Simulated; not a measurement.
**BaO2: band structure with PBEsol**

BaO2:

```xyz
3
Lattice="-1.9008 1.9008 3.3893 1.9008 -1.9008 3.3893 1.9008 1.9008 -3.3893" Properties=species:S:1:pos:R:3 pbc="T T T"
Ba    0.0000    0.0000    0.0000
O     0.0000    0.0000    4.1302
O     0.0000    0.0000    2.6484
```

```json
{
 "Program": "unnamed code",
 "Task": "band structure",
 "Functional": "PBEsol",
 "Potentials or basis": "built-in PAW",
 "Cutoff": "420 eV (not typed: the program's choice for these potentials)",
 "k mesh": "7 × 7 × 7",
 "Occupations": "fermi-dirac, width 0.05 eV",
 "Spin": "spin-orbit coupling, no magnetisation",
 "Path": "[[\"G\", \"X\", \"Y\", \"S\", \"G\", \"Z\", \"S1\", \"N\", \"P\", \"Y1\", \"Z\"], [\"X\", \"P\"]]",
 "Points for each segment of the path": "14"
}
```

```
Pressure                : -1.8 GPa
Largest force           : 0.261 eV/Å
Band gap on the k mesh  : 2.18 eV, indirect (least direct gap 2.18 eV)
Band gap along the path : 2.09 eV, direct
```

Forces in eV/Å, atoms in the order of the input:
```
Ba   0.000  0.000  0.000
O    0.000  0.000 -0.261
O    0.000  0.000  0.261
```

Stress tensor (GPa, compression positive):
```
-1.58  0.00  0.00
 0.00 -1.58  0.00
 0.00  0.00 -2.10
```

Levels at the corners of the path, in eV from the valence-band top:
```tsv
point	band 19	band 20	band 21	band 22	band 23	band 24	band 25	band 26
Γ	-1.21	-1.21	-1.19	-1.19	3.28	3.28	4.55	4.55
X	-2.34	-2.34	-0.26	-0.26	4.75	4.75	6.34	6.34
Y	-1.61	-1.61	-0.20	-0.20	4.62	4.62	5.95	5.95
S	-0.33	-0.33	-0.23	-0.23	4.38	4.38	4.44	4.44
Γ	-1.21	-1.21	-1.19	-1.19	3.28	3.28	4.55	4.55
Z	-0.03	-0.03	0.00	0.00	2.09	2.09	4.26	4.26
S1	-0.33	-0.33	-0.23	-0.23	4.38	4.38	4.44	4.44
N	-0.52	-0.52	-0.41	-0.41	3.08	3.08	4.95	4.95
P	-1.24	-1.24	-1.23	-1.23	3.46	3.46	6.42	6.42
Y1	-1.61	-1.61	-0.20	-0.20	4.62	4.62	5.95	5.95
Z	-0.03	-0.03	0.00	0.00	2.09	2.09	4.26	4.26
X	-2.34	-2.34	-0.26	-0.26	4.75	4.75	6.34	6.34
P	-1.24	-1.24	-1.23	-1.23	3.46	3.46	6.42	6.42
```

It took 28 s on 2 threads of Arm Neoverse V2 (shared host), peak memory 0.49 GiB.

Caveat: the k mesh misses the band edges, so the gap on the mesh is wider than the one along the path; the pressure holds a Pulay correction of +0.5 GPa for the finite cutoff; the PAW data sets come from PBE, with cores solved anew for the run's functional, which leaves a small shift of forces and pressure.
